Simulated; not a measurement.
A plane-wave DFT run (scalar-relativistic PAW potentials unless the input names others): input and command.

```yaml
crystal:
  lattice:
    - [0.0, 2.6768317321, 2.6768317321]
    - [2.6768317321, 0.0, 2.6768317321]
    - [2.6768317321, 2.6768317321, 0.0]
  atoms:
    - { symbol: Zn, position: [0.0, 0.0, 0.0] }
    - { symbol: Se, position: [0.75, 0.75, 0.75] }
basis:
  ecutwfc: 420
  ecutrho_ratio: 0
kpoints:
  mp_grid: { grid: [10, 10, 10] }
hamiltonian:
  xc: lda
scf:
  occupations: { method: fixed }
  max_iter: 100
output:
  forces: true
  eigenvalues: true
  stress: true
relax:
  adjacent_minimum: "off"
  f_tol: 0.001
  max_steps: 60
  cell: { stress_tol: 0.02, p_target: 11.0 }
```

```bash
dft run input.yaml --threads 1 --pin off --max-ram 3072MiB --backend cpu --events-out ev --progress --plain --runs-dir out
```

**Question.** What is wrong with this input?

**Answer.** The program refuses it, because of a density cutoff too low for products of the waves, which reach up to 4 times the waves' cutoff (basis.ecutrho_ratio: not typed → 0). Without that key it is accepted.

Abridged log:
```
Error: invalid value for `basis.ecutrho_ratio`: must be in [1, 1024]; got 0
```